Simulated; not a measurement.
An input (plane waves, PAW) for GdCu2 that has something wrong with it:

```yaml
crystal:
  lattice:
    - [-2.175814094, 3.4507316859, 3.6833226127]
    - [2.175814094, -3.4507316859, 3.6833226127]
    - [2.175814094, 3.4507316859, -3.6833226127]
  atoms:
    - { symbol: Cu, position: [0.8864454627, 0.334763384, 0.5516820787] }
    - { symbol: Cu, position: [0.1135545373, 0.665236616, 0.4483179213] }
    - { symbol: Cu, position: [0.7169186947, 0.665236616, 0.0516820787] }
    - { symbol: Cu, position: [0.2830813053, 0.334763384, 0.9483179213] }
    - { symbol: Gd, position: [0.7080215532, 0.9580215532, 0.75], spin: 7.0 }
    - { symbol: Gd, position: [0.2919784468, 0.0419784468, 0.25], spin: 7.0 }
basis:
  ecutwfc: 420
  ecutrho_ratio: 4
kpoints:
  mp_grid: { grid: [0, 8, 8] }
hamiltonian:
  xc: pbe
scf:
  occupations: { method: gaussian, width: 0.05 }
  max_iter: 60
output:
  forces: true
  stress: true
magnetization:
  spin_polarized: true
```

Launched as:
```sh
dft run input.yaml --threads 4 --pin off --max-ram 7168MiB --backend cpu --events-out ev --progress --plain --runs-dir out
```

Q: What is wrong with it?

A: A k-mesh with a zero. Against the sound input: kpoints.mp_grid.grid: [8, 8, 8] → [0, 8, 8] (the cap on iterations is only a precaution).

What the program printed:

```
Error: invalid value for `kpoints.mp_grid.grid`: each dimension must be in 1..=255
```

The input was refused before any iteration. It ran for 0.06 s on 4 threads of Arm Neoverse V2, on a shared host, peak memory 0.077 GiB. The run before the change (PBE, 420 eV, 8×8×8 mesh) gave:

```tsv
run	P (GPa)	gap on the mesh (eV)	cell moment (μB)	largest force component (eV/Å)
sound	0.0	metal	14.35	0.002
```

The two runs also differ in their start: the sound one had the moments 0.00, 0.00, 0.00, 0.00, 7.68, 7.68 μB typed, and went on from the state of an earlier run.

The chain of runs began from a structure of the Materials Project database, expanded in volume; all values here are this work's own. Such entries can be computed or ordered models and not known phases.

Of that run: Without a U the 4f levels of Gd lie too near the Fermi level, so their share of the states there, and what hangs on it, is overstated. The run wasn't fully tested for a lower electronic state.
